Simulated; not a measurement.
**TiAu under pressure**

These are results of DFT r2SCAN, scalar-relativistic, plane waves, PAW, not measurements. Settings: 500 eV cutoff, 14×14×14 k-mesh, Gaussian smearing of 0.10 eV, no spin polarisation.

Reference structure (relaxed):

```yaml
crystal:
  lattice:
    - [3.24189, 0.00000, 0.00000]
    - [0.00000, 3.24189, 0.00000]
    - [0.00000, 0.00000, 3.24189]
  atoms:
    - { symbol: Ti, position: [0.50000, 0.50000, 0.50000] }
    - { symbol: Au, position: [0.00000, 0.00000, 0.00000] }
```

Cell and atoms are relaxed at each pressure within the symmetry of the start, at zero temperature, so transitions that lower the symmetry aren't seen. The k-mesh given is that at zero pressure and may differ at others. a, b and c are the lengths of the cell vectors above.

Spin–orbit coupling is left out, which can shift energies with elements as heavy as these.

| P (GPa) | V (Å³/atom) | V/V0 | a (Å) | b (Å) | c (Å) |
| --- | --- | --- | --- | --- | --- |
| -3 | 17.39 | 1.021 | 3.264 | 3.264 | 3.264 |
| 0 | 17.04 | 1.000 | 3.242 | 3.242 | 3.242 |
| 3 | 16.73 | 0.982 | 3.222 | 3.222 | 3.222 |
| 8 | 16.27 | 0.955 | 3.192 | 3.192 | 3.192 |
| 15 | 15.73 | 0.923 | 3.157 | 3.157 | 3.157 |
| 30 | 14.82 | 0.870 | 3.095 | 3.095 | 3.095 |
| 60 | 13.55 | 0.796 | 3.004 | 3.004 | 3.004 |

(1) What bulk modulus and pressure derivative fit these points?

## Answers

(1) A third-order Birch–Murnaghan fit gives B0 = 157 GPa and B0' = 4.5.

Run times: 7 of the runs behind this (inputs of 2 atoms) took 35 to 49 s of wall time each (median 36 s), on one thread of Arm Neoverse V1. For example: r2SCAN cell relaxation, 49 s. Launch command: `dft run input.yaml --threads 1 --pin off --max-ram 2560MiB --backend cpu --events-out ev --progress --plain --runs-dir out`. The hosts were shared, so the times are rough. The program was a development build.
